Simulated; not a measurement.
ZnS: V on a Zn site

Computed with DFT PBE, scalar-relativistic, plane waves, PAW. Run with 420 eV cutoff, 2×2×2 k-mesh, Gaussian smearing of 0.01 eV, collinear spin.

Host crystal, relaxed:

```
Zn S
1.0
     1.92310    1.11030    9.44929
    -1.92310    1.11030    9.44929
     0.00000   -2.22061    9.44929
Zn S
3 3
Cartesian
  0.0000 0.0000 28.3469
  0.0000 0.0000 6.3004
  0.0000 0.0000 12.6015
  0.0000 0.0000 2.3612
  0.0000 0.0000 14.9635
  0.0000 0.0000 8.6582
```

Supercell of 42 atoms, rows in host cell vectors: 3 -2 -1; 1 -3 2; 1 -2 0. Atoms relax at the host's cell, keeping the symmetry that the supercell leaves at the site. The cell is small, so energies carry finite-size errors of tenths of an eV. The host's Kohn–Sham gap is 2.06 eV.

Defect: V on a Zn site, charge 0.

Command:

```bash
dft run input.yaml --threads 4 --pin off --max-ram 6144MiB --backend cpu --events-out ev --progress --plain --runs-dir out
```

The input:

```yaml
crystal:
  lattice:
    - [9.6155109408, 3.3309106981, 0.0]
    - [7.6924087527, -6.6618213961, 0.0]
    - [5.7693065645, -1.110303566, -9.4492875731]
  atoms:
    - { symbol: V, position: [0.9999659065, 0.9999659065, 0.0001022804], spin: 2.0 }
    - { symbol: Zn, position: [0.1428230494, 0.571394478, 0.0001022804] }
    - { symbol: Zn, position: [0.2856801922, 0.1428230494, 0.0001022804] }
    - { symbol: Zn, position: [0.4285373351, 0.7142516208, 0.0001022804] }
    - { symbol: Zn, position: [0.571394478, 0.2856801922, 0.0001022804] }
    - { symbol: Zn, position: [0.7142516208, 0.8571087637, 0.0001022804] }
    - { symbol: Zn, position: [0.8571087637, 0.4285373351, 0.0001022804] }
    - { symbol: Zn, position: [0.2222538452, 0.2222538452, 0.3332384645] }
    - { symbol: Zn, position: [0.365110988, 0.7936824166, 0.3332384645] }
    - { symbol: Zn, position: [0.5079681309, 0.365110988, 0.3332384645] }
    - { symbol: Zn, position: [0.6508252737, 0.9365395595, 0.3332384645] }
    - { symbol: Zn, position: [0.7936824166, 0.5079681309, 0.3332384645] }
    - { symbol: Zn, position: [0.9365395595, 0.0793967023, 0.3332384645] }
    - { symbol: Zn, position: [0.0793967023, 0.6508252737, 0.3332384645] }
    - { symbol: Zn, position: [0.4445320863, 0.4445320863, 0.6664037412] }
    - { symbol: Zn, position: [0.5873892291, 0.0159606577, 0.6664037412] }
    - { symbol: Zn, position: [0.730246372, 0.5873892291, 0.6664037412] }
    - { symbol: Zn, position: [0.8731035148, 0.1588178005, 0.6664037412] }
    - { symbol: Zn, position: [0.0159606577, 0.730246372, 0.6664037412] }
    - { symbol: Zn, position: [0.1588178005, 0.3016749434, 0.6664037412] }
    - { symbol: Zn, position: [0.3016749434, 0.8731035148, 0.6664037412] }
    - { symbol: S, position: [0.0832951075, 0.0832951075, 0.7501146774] }
    - { symbol: S, position: [0.2261522504, 0.654723679, 0.7501146774] }
    - { symbol: S, position: [0.3690093932, 0.2261522504, 0.7501146774] }
    - { symbol: S, position: [0.5118665361, 0.7975808218, 0.7501146774] }
    - { symbol: S, position: [0.654723679, 0.3690093932, 0.7501146774] }
    - { symbol: S, position: [0.7975808218, 0.9404379647, 0.7501146774] }
    - { symbol: S, position: [0.9404379647, 0.5118665361, 0.7501146774] }
    - { symbol: S, position: [0.5278530984, 0.5278530984, 0.4164407049] }
    - { symbol: S, position: [0.6707102412, 0.0992816698, 0.4164407049] }
    - { symbol: S, position: [0.8135673841, 0.6707102412, 0.4164407049] }
    - { symbol: S, position: [0.956424527, 0.2421388127, 0.4164407049] }
    - { symbol: S, position: [0.0992816698, 0.8135673841, 0.4164407049] }
    - { symbol: S, position: [0.2421388127, 0.3849959555, 0.4164407049] }
    - { symbol: S, position: [0.3849959555, 0.956424527, 0.4164407049] }
    - { symbol: S, position: [0.3054259561, 0.3054259561, 0.0837221316] }
    - { symbol: S, position: [0.448283099, 0.8768545276, 0.0837221316] }
    - { symbol: S, position: [0.5911402418, 0.448283099, 0.0837221316] }
    - { symbol: S, position: [0.7339973847, 0.0197116704, 0.0837221316] }
    - { symbol: S, position: [0.8768545276, 0.5911402418, 0.0837221316] }
    - { symbol: S, position: [0.0197116704, 0.1625688133, 0.0837221316] }
    - { symbol: S, position: [0.1625688133, 0.7339973847, 0.0837221316] }
  host:
    lattice:
      - [1.9231021882, 1.110303566, 9.4492875731]
      - [-1.9231021882, 1.110303566, 9.4492875731]
      - [0.0, -2.220607132, 9.4492875731]
    atoms:
      - { symbol: Zn, position: [0.9999659065, 0.9999659065, 0.9999659065] }
      - { symbol: Zn, position: [0.2222538452, 0.2222538452, 0.2222538452] }
      - { symbol: Zn, position: [0.4445320863, 0.4445320863, 0.4445320863] }
      - { symbol: S, position: [0.0832951075, 0.0832951075, 0.0832951075] }
      - { symbol: S, position: [0.5278530984, 0.5278530984, 0.5278530984] }
      - { symbol: S, position: [0.3054259561, 0.3054259561, 0.3054259561] }
basis:
  ecutwfc: 420
  xc_grid: 2
kpoints:
  mp_grid: { grid: [2, 2, 2], shift: [0.0, 0.0, 0.0] }
hamiltonian:
  xc: pbe
scf:
  occupations: { method: gaussian, width: 0.01 }
output:
  forces: true
  stress: false
  eigenvalues: true
  populations: true
  charged_corrections:
    defect_position: [0.99996591, 0.99996591, 0.00010228]
    epsilon: [[9.1423, 0.0, 0.0], [0.0, 9.1423, 0.0], [0.0, 0.0, 9.5498]]
  write_density: true
  write_potential: true
  elf: true
  volumetric_format: npy
magnetization:
  spin_polarized: true
relax:
  adjacent_minimum: "off"
  f_tol: 0.025
  max_steps: 45
```

From the output:

```
Warning: RAYON_NUM_THREADS=4 ignored (pool sized by the plan → 4); use --threads N
Crystal: 42 atoms, lattice volume = 847.408 Å³
Basis set: ecut = 420 eV, 16543 PW (Γ), exchange–correlation on 144×144×150 points (8 copies of the dense FFT grid, shifted against one another)
Bands: 233, of which v1, the nominal top of the filled ones, is band 190 counted from 1 (189 counted from 0)
Symmetry: 3 space group operations
Space group: R3 (ITA 146), of the structure as read, at distance tolerance 9.5e-5 Å
k-points: 4 of 8
relax step   1: F+E_penalty+E_count = -88269.29477188 eV  Δ(F+E_penalty+E_count) = +0.000e0 eV  max|allowed force component| = 4.706e-1 eV/Å  Δτ_max = 0.0000 Å
relax step   2: F+E_penalty+E_count = -88269.33766685 eV  Δ(F+E_penalty+E_count) = -4.289e-2 eV  max|allowed force component| = 2.222e-1 eV/Å  Δτ_max = 0.0689 Å
relax step   3: F+E_penalty+E_count = -88269.34428683 eV  Δ(F+E_penalty+E_count) = -6.620e-3 eV  max|allowed force component| = 2.938e-1 eV/Å  Δτ_max = 0.1802 Å
relax step   4: F+E_penalty+E_count = -88269.36178639 eV  Δ(F+E_penalty+E_count) = -1.750e-2 eV  max|allowed force component| = 3.192e-2 eV/Å  Δτ_max = 0.0810 Å
relax step   5: F+E_penalty+E_count = -88269.36223526 eV  Δ(F+E_penalty+E_count) = -4.489e-4 eV  max|allowed force component| = 1.405e-2 eV/Å  Δτ_max = 0.0077 Å
SCF converged after 8 iterations
Free energy (F): -88269.362235 eV
E sigma→0 (E₀):  -88269.362235 eV
Fermi energy:    7.616780 eV
```

The relaxation gained 0.07 eV in 5 steps. The run took 5.7 min on 4 threads of Arm Neoverse V1, on a shared host, peak memory 4.2 GiB.